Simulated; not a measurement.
**Ni: is there a lower state than plain starts find?**

Computed with an electronic-structure code (DFT PBE, PAW, plane waves, scalar-relativistic, unless a step's input says otherwise).

## (1) The structure to begin with

It takes space group Fm-3m (No. 225, cubic). Conventional cell: a = 3.533 Å, b = 3.533 Å, c = 3.533 Å, α = 90.00°, β = 90.00°, γ = 90.00°. Ni (site symmetry m-3m) is surrounded by 12 Ni at 2.50 Å.

As a file:

```cif
data_structure
_symmetry_space_group_name_H-M 'Fm-3m'
_symmetry_Int_Tables_number 225
_cell_length_a 3.5334
_cell_length_b 3.5334
_cell_length_c 3.5334
_cell_angle_alpha 90.000
_cell_angle_beta 90.000
_cell_angle_gamma 90.000
_cell_volume 44.11
loop_
_atom_site_label
_atom_site_type_symbol
_atom_site_symmetry_multiplicity
_atom_site_Wyckoff_symbol
_atom_site_fract_x
_atom_site_fract_y
_atom_site_fract_z
_atom_site_occupancy
Ni1 Ni 4 a 0.00000 0.00000 0.00000 1
```

Labels such as Ni2 number the atoms in the order of the input file.

Known so far: 8 plain starts ended in 3 states. The lowest came from “spin on, no moments given (the program may seed its own), plain SCF”: ferromagnetic, site moments Ni1 0.69, Ni2 0.69 μB, total 1.31 μB per cell, no gap on the k-mesh, free energy -11679.4520 eV.

Runs to come: parallel moments, default search for lower states; opposed moments +-, default search for lower states; the moments typed in its input, symmetry off, plain SCF; the moments typed in its input, standard search for lower states.

“Plain SCF” means no search for lower states. The default search runs further SCF cycles only where the state itself hints at a lower one. The standard and full searches may also try other magnetic orders and fillings, and need not reach the lowest state. With a search on, the program may also reshape the start on open shells. Ends within 0.2 meV/atom and 0.1 μB count as one state.

The total moment includes the space between the atomic spheres.

## (2) Parallel moments, default search for lower states

The input, input.yaml:

```yaml
crystal:
  lattice:
    - [-1.76668, -3.53336, -1.76668]
    - [-1.76668, 0.0, -1.76668]
    - [1.76668, 0.0, -1.76668]
  atoms:
    - { symbol: Ni, position: [0.0, 0.0, 0.0], spin: 2.0 }
    - { symbol: Ni, position: [0.5, 0.0, 0.5], spin: 2.0 }
magnetization:
  spin_polarized: true
hamiltonian:
  xc: pbe
  pseudopotentials: { kind: paw }
basis:
  ecutwfc: 420
kpoints:
  mp_grid: { grid: [8, 14, 12] }
scf:
  occupations: { method: fermi_dirac, width: 0.05 }
output:
  forces: true
  stress: true
```

**Question.** How long does this run take on 2 threads of an Arm CPU, shared host, and how much memory does it need?

About 26 s, with a peak of 0.59 GiB.
